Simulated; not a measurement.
CsBr: energy along a strain

CsBr, Pm-3m, a = 4.286 Å (as given, not relaxed at this level: 0.4 GPa). The program: r2SCAN, PAW, 500 eV, Γ-centred 6×6×6 mesh on 2 atoms, Gaussian smearing 0.05 eV; no spin polarisation. Cell vectors (Å): 4.286 0.000 0.000; 0.000 4.286 0.000; 0.000 0.000 4.286. The cell is strained by x per cent times the pattern (1 -1 0 0 0 0) in the order xx yy zz yz xz xy (engineering shears), with fractional coordinates held. y is the free energy over the start, V0 = 39.366 Å³/atom. Symmetry makes y even in x. Points with a strain past 8.5 % were computed too (2) and aren't used here.

```tsv
x (%)	y (meV/atom)
-5.00	14.68
0.00	0.00
1.25	0.90
2.50	3.62
3.75	8.19
6.25	23.18
7.50	?
```

Fit y = c2 x² + c4 x⁴ to the other rows, get the stiffness along the pattern, and predict the missing energy.

Least squares on the rows shown. y = 0.57622 x² + 0.00043980 x⁴. The clamped-ion stiffness p·C·p = 2 × 5.762 eV × 160.2 / 39.366 Å³ = 47 GPa (second derivative at the start, which stands under stress). At x = 7.50 the fit asked for gives 33.80 meV/atom. The run gave 33.81 meV/atom, so the fit is 0.01 meV/atom too low, a small miss on the scale of the series.

Run times: 9 of the runs behind this (r2SCAN single point; inputs of 2 atoms) took 4.3 to 8.2 s of wall time each (median 6.4 s), on one thread of Arm Neoverse N1 or virtual AMD Turin (Zen 5). The hosts were shared with other jobs. The program was a development build.
